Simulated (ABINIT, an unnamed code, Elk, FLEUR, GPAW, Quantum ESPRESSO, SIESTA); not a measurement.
One calculation of Ge, 7 ways

```
Ge
1.0
    -2.57449    2.57449    1.39741
     2.57449   -2.57449    1.39741
     2.57449    2.57449   -1.39741
Ge
2
Direct
  0.47893 0.47435 0.99328
  0.24504 0.74252 0.50691
```

This isn't the form of Ge at room conditions, which is diamond.

Atoms were shifted at random by some hundredths of an Å from the given cell, which wasn't relaxed again for these runs.

Alike in all runs: task single point; functional PBEsol; k mesh 11 × 11 × 11; occupations fermi-dirac, width 0.05 eV; no spin polarisation; no spin-orbit coupling. Pressure is positive in compression and, in plane waves, holds the error of the finite cutoff.

```csv
program and potentials,plane-wave cutoff (eV),notes,pressure (GPa),largest force (eV/Å),energy over the undisturbed cell (meV/atom)
"unnamed code, all-electron LAPW, scalar-relativistic",-,-,-0.51,0.185,-
"ABINIT, PseudoDojo NC SR PBEsol v0.4.1 standard",1061,14 valence electrons an atom on average,-0.52,0.186,-
"GPAW, PAW data sets generated for this functional",600,4 valence electrons an atom on average,-0.64,0.190,2.42
"SIESTA, files PseudoDojo sr-pbesol-0.4.1-standard, DZP (energy shift 0.003 Ry; two zetas on semicore shells)",-,atomic basis; 14 valence electrons an atom on average,1.20,0.212,2.84
"Elk, all-electron APW+lo",-,-,-,0.190,-
"Quantum ESPRESSO, GBRV 1.5 PBEsol",612,14 valence electrons an atom on average,-0.80,0.185,2.37
"FLEUR, all-electron, FLAPW",-,-,-,0.185,2.37
```

Force on atom 1 (Ge), eV/Å:

```
                                                                                      program and potentials      x      y      z
                                                             unnamed, all-electron LAPW, scalar-relativistic  0.155  0.099  0.020
                                                             ABINIT, PseudoDojo NC SR PBEsol v0.4.1 standard  0.156  0.100  0.020
                                                           GPAW, PAW data sets generated for this functional  0.159  0.101  0.020
SIESTA, files PseudoDojo sr-pbesol-0.4.1-standard, DZP (energy shift 0.003 Ry; two zetas on semicore shells)  0.177  0.117  0.019
                                                                                    Elk, all-electron APW+lo  0.159  0.102  0.020
                                                                           Quantum ESPRESSO, GBRV 1.5 PBEsol  0.155  0.099  0.020
                                                                                  FLEUR, all-electron, FLAPW  0.155  0.099  0.020
```

The pressure spans -0.80 (Quantum ESPRESSO, GBRV 1.5 PBEsol) to 1.20 GPa (SIESTA, files PseudoDojo sr-pbesol-0.4.1-standard, DZP (energy shift 0.003 Ry; two zetas on semicore shells)), with all-electron results at -0.51. The pressure on the cell as given of SIESTA, files PseudoDojo sr-pbesol-0.4.1-standard, DZP (energy shift 0.003 Ry; two zetas on semicore shells) lies far from the others; the cause wasn't traced. Rows in atomic bases carry the error of their basis and grid, which can be large.

The functional is the same throughout but for its coding, so the spread measures potentials, basis and numerics; runs on potential files found faulty are left out.

Wall time with 2 atoms in the input: PBEsol single point in the unnamed code, 1.9 min on one thread. Time covers all that its run computed. The hosts were shared with other jobs. The unnamed code was a development build. The version of Quantum ESPRESSO was 7.5.
